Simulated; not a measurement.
EuZn2P2, 5 atoms in the cell. The structure is trigonal, space group P-3m1 (No. 164). The conventional cell has a = 4.064 Å, b = 4.064 Å, c = 6.911 Å, α = 90.00°, β = 90.00°, γ = 120.00°. Eu (site symmetry -3m) has 6 P at 3.00 Å as nearest neighbours. Zn (site symmetry 3m) is surrounded by 4 P at 2.44 to 2.51 Å. P (site symmetry 3m) is surrounded by 4 Zn at 2.44 to 2.51 Å. The cell is a database's computed one.

- Program: an electronic-structure code
- Task: band structure
- Functional: r2SCAN
- Potentials or basis: all-electron LAPW, scalar-relativistic
- Cutoff: 234 eV (chosen from the basis error)
- Basis error allowed: 0.002 eV/atom
- k mesh: 8 × 8 × 4
- Occupations: fermi-dirac, width 0.05 eV
- Spin: collinear spin, ferromagnetic start
- Starting moments: [7.0, 0.0, 0.0, 0.0, 0.0] μB

Potentials or basis: all-electron LAPW, scalar-relativistic.

Launch:

```console
$ dft run input.yaml --threads 4 --pin off --max-ram 14336MiB --backend cpu --events-out ev --progress --plain --runs-dir out
```

Hardware: 4 threads of Arm Neoverse V2, with other jobs on the host.

How long does it take, and how much memory?

It took 58 s on 4 threads of Arm Neoverse V2 (shared host), peak memory 1.1 GiB. Counts: scf iterations 19, plane waves 785, k points 35, bands 64.
